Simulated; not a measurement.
**MnSe under changes of volume**

One of the cells (23.656 Å³/atom); the others are scaled copies at fixed shape and fractional positions:

```
CELL_PARAMETERS angstrom
0.00000 2.87067 2.87067
2.87067 0.00000 2.87067
2.87067 2.87067 0.00000
ATOMIC_POSITIONS crystal
Se 0.75000 0.75000 0.75000
Mn 0.00000 0.00000 0.00000
```

* Program: an electronic-structure code
* Functional: PBEsol
* Potentials or basis: built-in PAW
* Cutoff: 420 eV (not typed: the program's choice for these potentials)
* k mesh: 8 × 8 × 8
* Occupations: fermi-dirac, width 0.1 eV
* Spin: collinear spin, ferromagnetic start
* Starting moments: [0.0, 4.0] μB
* Hubbard terms: Mn d U = 5 eV

```csv
volume (Å³/atom),energy over the lowest point (meV/atom),pressure (GPa),gap on the mesh (eV)
22.237,?,?,?
22.710,124.32,12.8,0.63
23.183,89.36,10.9,0.66
23.656,59.94,9.1,0.64
24.130,35.53,7.5,0.63
24.603,15.69,6.0,0.61
25.076,0.00,4.7,0.59
```

Task: What does the run at 22.237 Å³/atom give?

Result: Energy over the lowest point 165.36 meV/atom; pressure 15.0 GPa; gap on the mesh 0.49 eV.

Worked out: A Birch-Murnaghan fit of order 3 (a polynomial in V^(-2/3)) to the other rows has no minimum within the range. It gives 165.43 meV/atom at 22.237 Å³/atom, against the run's 165.36, and -dE/dV = 15.0 GPa, against 15.0. A parabola through the other rows of the gap, of slope 1.15 eV per unit of ln V there, extrapolates to 0.62 eV, against the run's 0.49.

Energies are extrapolated to zero smearing.

Caveats: the magnetic or orbital state may not be the lowest; a cell with one magnetic atom can't hold antiferromagnetic order, which such compounds often take; the PAW data sets come from PBE, with cores solved anew for the run's functional, which leaves a small shift of forces and pressure.

A mesh can miss the band edges. Spin-orbit coupling on Se is left out.

Cost: 7 timed runs behind this (PBEsol+U single point; inputs of 2 atoms) needed 3.7 to 5.2 s of wall time each (median 4 s), on one thread of Intel Xeon 6975P-C (Granite Rapids). Launch command: `dft run input.yaml --threads 1 --pin off --max-ram 2560MiB --backend cpu --events-out ev --progress --plain --runs-dir out`. The hosts were shared with other jobs. The program was a development build.
